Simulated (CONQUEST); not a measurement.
Wanted: the native input for a CONQUEST 1.3 run.

```yaml
Task: single point
Functional: PBE
Potentials_or_basis: PseudoDojo NC PBE, DZP, grid cutoff 150 Ha
k_mesh: 5 × 5 × 5
Occupations: fermi-dirac, width 0.05 eV
Spin: no spin polarisation
Solver: diagonalisation
SCF_tolerance: 1e-06
```

Crystal: Cu2WS4.

```
CELL_PARAMETERS angstrom
5.41401 0.00000 0.00000
0.00000 5.41401 0.00000
0.00000 0.00000 5.48393
ATOMIC_POSITIONS crystal
W 0.99987 0.00712 0.99556
Cu 0.00093 0.49471 0.98770
Cu 0.50282 0.00490 0.00153
S 0.23494 0.75977 0.76262
S 0.24083 0.23853 0.24088
S 0.75261 0.75219 0.23476
S 0.75467 0.23434 0.75844
```

The cell comes from a database or a generator and needn't be the stable form of this composition.

The cell isn't the ideal one: atoms moved at random, drawn with an rms of 0.05 Å.

One way to write it, as run:

Conquest_input

```
IO.Title Cu2WS4
IO.Coordinates coords.dat
IO.FractionalAtomicCoords T
IO.Iprint 2
IO.Iprint_init 1
General.NumberOfSpecies 3
General.PseudopotentialType hamann
AtomMove.TypeOfRun static
AtomMove.FullStress T
Grid.GridCutoff 150
DM.SolutionMethod diagon
Diag.MPMesh T
Diag.GammaCentred T
Diag.MPMeshX 5
Diag.MPMeshY 5
Diag.MPMeshZ 5
Diag.kT 0.00183747
minE.SCTolerance 1e-6
SC.MaxIters 100
IO.AtomChargeOutput T
%block ChemicalSpeciesLabel
1 183.850 W
2 63.550 Cu
3 32.070 S
%endblock
```

coords.dat

```
   10.2309936038     0.0000000000     0.0000000000
    0.0000000000    10.2309936038     0.0000000000
    0.0000000000     0.0000000000    10.3631231221
7
  0.9998740000   0.0071160000   0.9955640000 1 T T T
  0.0009340000   0.4947090000   0.9877040000 2 T T T
  0.5028230000   0.0048980000   0.0015330000 2 T T T
  0.2349360000   0.7597750000   0.7626190000 3 T T T
  0.2408300000   0.2385320000   0.2408850000 3 T T T
  0.7526090000   0.7521860000   0.2347620000 3 T T T
  0.7546670000   0.2343390000   0.7584420000 3 T T T
```

Potentials or basis: PseudoDojo NC PBE, DZP, grid cutoff 150 Ha.

Run with:

```sh
$ Conquest
```

It gave:

The pressure is 2.0 GPa. The largest force is 1.965 eV/Å and the band gap on the k mesh is 1.45 eV, indirect (least direct gap 1.67 eV). The mulliken charges are W +1.09; Cu -0.06; S -0.25, -0.24, -0.23 e.

Caveat: Mulliken charges move with the basis; spin-orbit coupling is left out, which moves the levels of the heavy elements; an odd mesh through Γ misses points on the zone boundary, where band edges often lie; the basis of atomic orbitals isn't converged, which shifts pressures, moduli and gaps.

Wall time 69 s on 1 thread of AMD EPYC 9R45 96-Core Processor (Zen 5), with other jobs on the host, peak memory 1.3 GiB.
